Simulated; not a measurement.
The cell of Ti3AlC2 is invented: random cell by space group and Wyckoff sites (R-3m, No. 166). Its size is a rough estimate.

```
Ti Al C
1.0
     2.83435    1.63642    3.52341
    -2.83435    1.63642    3.52341
     0.00000   -3.27283    3.52341
Ti Al C
3 1 2
Direct
  0.50000 0.50000 0.00000
  0.00000 0.50000 0.50000
  0.50000 0.00000 0.50000
  0.50000 0.50000 0.50000
  0.91141 0.91141 0.91141
  0.08859 0.08859 0.08859
```

The calculation used an electronic-structure code, DFT PBE, scalar-relativistic, plane waves, PAW. Cutoff 420 eV, Gaussian smearing, Γ-centred meshes. Cell and atoms relax first on a coarse mesh and then on a finer one. In between, the cell is made exact in the group found at 0.06 Å. In metals the finer mesh still leaves noise of several meV/atom or more. The steps can't lower the symmetry of their start. No spin polarisation in the relaxation; trial moments died out in a coarse test.

A guess keeps its type if space group and coordination stay and the shape of the cell changes little (axis ratios within about 15 %, angles within 6°); the volume may change.

Task: Does it keep its structure type, or change into something else?

Result: It doesn't keep its type. The symmetry stays R-3m (No. 166). The volume per atom stays near 16.4 Å³. The shortest distance goes from 1.87 Å (C–C) to 1.39 Å (C–C). The ratio c/a of the conventional cell changes by a factor of 1.74. Counting neighbours within 15 % of an atom's shortest distance, the start has Al 6, C 1, Ti 2 and the end Al 12, C 1, Ti 8. In detail, at the end Ti is surrounded by 4 Ti at 2.36 Å, 4 C at 2.46 Å and 2 Al at 2.90 Å; Al is surrounded by 6 Ti at 2.90 Å and 6 C at 3.30 Å; C is surrounded by 1 C at 1.39 Å, 6 Ti at 2.46 Å and 3 Al at 3.30 Å.

```yaml
crystal:
  lattice:
    - [2.35891, 1.36192, 5.10955]
    - [-2.35891, 1.36192, 5.10955]
    - [0.00000, -2.72383, 5.10955]
  atoms:
    - { symbol: Ti, position: [0.50000, 0.50000, 0.00000] }
    - { symbol: Ti, position: [0.00000, 0.50000, 0.50000] }
    - { symbol: Ti, position: [0.50000, 0.00000, 0.50000] }
    - { symbol: Al, position: [0.50000, 0.50000, 0.50000] }
    - { symbol: C, position: [0.95477, 0.95477, 0.95477] }
    - { symbol: C, position: [0.04523, 0.04523, 0.04523] }
```

Formation energies are uncorrected and refer to the elements' standard structures at the same level.

Task: At what energy does it end?

Result: +0.90 eV/atom. A positive value: parting into the elements would lower its energy.

The last run used a 12×12×12 mesh for its 6-atom cell and Gaussian smearing of 0.10 eV. The reference form of C is held partly by dispersion forces, which this level lacks. A structure relaxed within its symmetry needn't be a true minimum. Another cell of Ti3AlC2 relaxed alike, in P6_3/mmc (a cell as deposited in COD), lies 1.68 eV/atom lower, so this cell isn't the stable form at this level.

Wall-clock times, where recorded: PBE single point (2 runs, 6 atoms), 5.7 to 30 s each; PBE cell relaxation (3 runs, 6 to 12 atoms), 1.8 to 3.1 min each. They ran on one thread of Arm Neoverse V2. Launch command: `dft run input.yaml --threads 1 --pin off --max-ram 2560MiB --backend cpu --events-out ev --progress --plain --runs-dir out`. Each time covers all that its run computed. The hosts were shared with other jobs. The program was a development build.
